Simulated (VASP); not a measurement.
A run of VASP 6.6.1 is set up as follows.

File POSCAR:

```
NbRu
1.0
    3.1840000000      0.0000000000      0.0000000000
    0.0000000000      3.1840000000      0.0000000000
    0.0000000000      0.0000000000      3.1840000000
Ru Nb
1 1
Direct
    0.5000000000      0.5000000000      0.5000000000
    0.0000000000      0.0000000000      0.0000000000
```

Contents of INCAR.step1:

```
PREC = Accurate
ENCUT = 520
ISMEAR = -1
SIGMA = 0.025
LREAL = False
LASPH = True
NELM = 150
ISPIN = 2
MAGMOM = -0.55 0
LMAXMIX = 4
NBANDS = 24
GGA = PE
ALGO = Normal
EDIFF = 1E-4
LWAVE = True
LCHARG = False
```

INCAR.step2

```
PREC = Accurate
ENCUT = 520
EDIFF = 1E-8
ISMEAR = -1
SIGMA = 0.025
LREAL = False
LASPH = True
NELM = 150
ALGO = Normal
ISIF = 2
LWAVE = False
LCHARG = False
ISPIN = 2
MAGMOM = -0.55 0
LORBIT = 11
LMAXMIX = 4
METAGGA = R2SCAN
LMIXTAU = True
LUSE_VDW = True
IVDW_NL = 2
BPARAM = 11.95
CPARAM = 0.0093
LEFG = True
NBANDS = 24
ISTART = 1
```

KPOINTS

```
regular mesh
0
Gamma
  8 8 8
```

Potentials or basis: VASP PAW PBE potentials, release 64 (Ru_pv, Nb_sv).

The run is started by

```sh
$ cat potpaw_PBE.64/Ru_pv/POTCAR potpaw_PBE.64/Nb_sv/POTCAR > POTCAR
$ cp INCAR.step1 INCAR
$ mpirun -np 1 vasp_std > vasp.out
$ cp INCAR.step2 INCAR
$ mpirun -np 1 vasp_std > vasp.out
```

Task: What does it give for the pressure?

Result: -5.4 GPa.

Task: Estimate the band gap on the k mesh.

Result: None (metal or under the smearing width).

Electric field gradients, principal values (V/Å²):
```tsv
atom	Vxx	Vyy	Vzz
1 Ru	0.000	0.000	0.000
2 Nb	0.000	0.000	0.000
```

Caveat: the PAW data sets were made with another functional, which shifts forces and pressure a little; pairwise dispersion overbinds metals, which lowers pressure and volume.

The VASP run behind this (2 atoms in its input) needed 4.3 min (wall time) on one MPI rank of AMD EPYC 7R13 (Zen 3). The host was shared with other jobs.
